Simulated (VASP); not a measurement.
# Find the fault: Mo, band structure

Mo, Im-3m (no. 229), 1 atom in the cell. PBE; PAW potentials Mo_sv (PBE set).

The electronic loop stops at its limit of 99 steps (NELM) without converging; the working input needs 17.

The input:

INCAR:
```
SYSTEM = Mo
GGA      = PE             ! functional
ISMEAR   = 1              ! smearing method
SIGMA    = 0.1            ! smearing width, eV
LWAVE    = .False.        ! write WAVECAR
LCHARG   = .False.        ! write CHGCAR
NBANDS   = 21             ! bands
PREC     = Accurate       ! precision mode
LASPH    = .True.         ! aspherical terms in the spheres
LREAL    = .False.        ! projectors in reciprocal space
ALGO     = Damped         ! electronic algorithm
EDIFF    = 1E-6           ! SCF threshold, eV
NELM     = 99             ! most SCF steps
GGA_COMPAT= .False.      
ENCUT    = 280            ! plane-wave cutoff, eV
LMAXMIX  = 4              ! l up to which the mixer works
TIME     = 4.0           
```

KPOINTS:
```
Automatic mesh
0
Gamma
  13 13 13
  0 0 0
```

KPOINTS_OPT:
```
path GHNGPH,PN
12
line-mode
reciprocal
 0.0000000000  0.0000000000  0.0000000000  G
 0.5000000000 -0.5000000000  0.5000000000  H

 0.5000000000 -0.5000000000  0.5000000000  H
 0.0000000000  0.0000000000  0.5000000000  N

 0.0000000000  0.0000000000  0.5000000000  N
 0.0000000000  0.0000000000  0.0000000000  G

 0.0000000000  0.0000000000  0.0000000000  G
 0.2500000000  0.2500000000  0.2500000000  P

 0.2500000000  0.2500000000  0.2500000000  P
 0.5000000000 -0.5000000000  0.5000000000  H

 0.2500000000  0.2500000000  0.2500000000  P
 0.0000000000  0.0000000000  0.5000000000  N
```

POSCAR:
```
Mo
1.0
   -1.5838089719      1.5838089719      1.5838089719
    1.5838089719     -1.5838089719      1.5838089719
    1.5838089719      1.5838089719     -1.5838089719
Mo
1
Direct
    0.0000000000      0.0000000000      0.0000000000
```

Commands:
```
cat potpaw_PBE.64/Mo_sv/POTCAR > POTCAR
mpirun -np 1 vasp_std > vasp.out
```

## Answer

Cause: damping step far too long. TIME is the step of the damped minimisation (ALGO = Damped), which diverges if the step is too long.

Changes that mend it:
```
- ALGO = Damped
- TIME = 4.0
+ ALGO = Normal
```

The faulty run was also given a lower NELM, to keep it short.

Cost: 3 timed runs behind this (1 unconverged or failed) lasted 9 s to 6.7 min of wall time each, on one MPI rank of Intel Xeon Platinum 8259CL (Skylake/Cascade Lake). For example: PBE band structure, 9 s; PBE relaxation, 6.7 min. Each time covers all that its run computed. The hosts were shared with other jobs, which can slow a run.
